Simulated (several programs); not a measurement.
**Many methods on one cell: K2Se (Fm-3m)**

Measured values to be reproduced:
- volume: 37.93 Å³ an atom (from the lattice constants; cubic lattice constant; a printed reference work on crystal structures of fluorite and antifluorite compounds)

A 3-atom cell of K2Se started from a crystallographic database, relaxed with r2SCAN in the unnamed code, was computed with several methods. Space group Fm-3m (No. 225), cubic; a = 7.681 Å in the conventional setting, 37.76 Å³ an atom. K is surrounded by 4 Se at 3.33 Å; Se is surrounded by 8 K at 3.33 Å. The values are computed, spin-unpolarised.

```cif
data_structure
_symmetry_space_group_name_H-M 'Fm-3m'
_symmetry_Int_Tables_number 225
_cell_length_a 7.6810
_cell_length_b 7.6810
_cell_length_c 7.6810
_cell_angle_alpha 90.000
_cell_angle_beta 90.000
_cell_angle_gamma 90.000
_cell_volume 453.15
loop_
_atom_site_label
_atom_site_type_symbol
_atom_site_symmetry_multiplicity
_atom_site_Wyckoff_symbol
_atom_site_fract_x
_atom_site_fract_y
_atom_site_fract_z
_atom_site_occupancy
K1 K 8 c 0.25000 0.75000 0.75000 1
Se1 Se 4 a 0.00000 0.00000 0.00000 1
```

Gaps and times are for a single point on this cell; volume and bulk modulus come from each method's own relaxation or energy curve at fixed shape. Times are rough, from shared hosts (Arm Neoverse N1; Arm Neoverse V2; NVIDIA H100 80GB HBM3), and each method has its own mesh and cell size. A dagger marks a closed or tiny gap in a crystal that DFT finds insulating: a failure of the method or a wrong SCF state. A star marks a curve whose lowest point is an end point. PM6 (MOPAC), PM7 (MOPAC), GFN1-xTB (tblite), GFN2-xTB (tblite) treat a cluster of cells at its zone centre, which samples few k points: where these miss a band edge, the gap comes out too large for that reason alone. Gaps from k meshes are read at a limited set of points (mesh, symmetry points, PBE's band edges), so each method's own least gap may be somewhat smaller. xTB and the PM methods were fitted mostly to molecules, and can miss a solid's gap by electronvolts. Minimal bases can be far off for gaps. Times of the plane-wave ladder aren't listed, since it ran on unlike processors and cards. G0W0 is at finite bands, cutoff and mesh. d marks a direct gap, i an indirect one (no mark: not told apart), a dash a value that wasn't computed or didn't pass its checks.

```csv
method,kind,gap (eV),own volume (Å³/atom),bulk modulus (GPa),atoms computed,processor time
PBEsol,semilocal,–,36.64,–,3,–
light PBE (260 eV and a coarse mesh),light plane-wave,2.12 i,–,–,3,0.75 s
PBE,semilocal,2.15 i,38.71,16,3,–
PM6 (MOPAC),semi-empirical,5.80,–,–,cluster,–
PM7 (MOPAC),semi-empirical,7.72,–,–,cluster,–
GFN1-xTB (tblite),tight binding,0.00†,33.33*,14*,cluster,–
LDA,semilocal,1.89 i,34.57,–,3,–
GFN2-xTB (tblite),tight binding,1.75,–,–,cluster,–
r2SCAN,semilocal,2.54 i,37.76,18,3,–
PBE/SZV (CP2K),small basis,0.83 i,41.23*,16*,3,–
PBE/DZVP (CP2K),small basis,2.21 i,39.08,16,3,–
G0W0@PBE (180 eV screening cutoff),many-body,3.70,–,–,3,–
PBE/single zeta (GPAW),small basis,1.55 d,–,–,3,–
PBE+SOC,semilocal,2.05 i,–,–,3,–
G0W0@PBE0 (180 eV screening cutoff),many-body,4.49,–,–,3,–
G0W0@r2SCAN (260 eV screening cutoff),many-body,3.96,–,–,3,–
G0W0@HSE06 (180 eV screening cutoff),many-body,4.24,–,–,3,–
PBE0,hybrid,3.69 i,–,–,3,–
HSE06,hybrid,3.01 i,38.10,–,3,–
Hartree-Fock,exact exchange,8.45 i,–,–,3,–
DDH-PBE0,hybrid,4.02 i,–,–,3,–
r2SCAN0,hybrid,3.87 i,–,–,3,–
HSE06+SOC,hybrid,2.91 i,–,–,3,–
```

Against HSE06 (3.01 eV) and with closed or daggered gaps left aside, the nearest gap at the points sampled is that of HSE06+SOC (-0.10 eV) and the farthest that of Hartree-Fock (+5.44 eV). HSE06 is only a yardstick of convenience, and nearness to it can be luck.

Volumes against r2SCAN's: PBEsol -3.0 %, PBE +2.5 %, LDA -8.5 %, PBE/DZVP (CP2K) +3.5 %, HSE06 +0.9 %.

Runs without a result: GLLB-SC (GPAW) (single point).

Comparison with experiment:
- Volume, measured 37.93 Å³ an atom: PBEsol -3.4 %, PBE +2.1 %, LDA -8.9 %, r2SCAN -0.4 %, PBE/DZVP (CP2K) +3.1 %, HSE06 +0.5 %.
The calculations are for a static lattice; samples hold vibrations, temperature and, in optical gaps, excitons. A measured value is shown where most reports agree with it, and only for the quantities listed.

Only the rows marked +SOC include spin-orbit coupling.
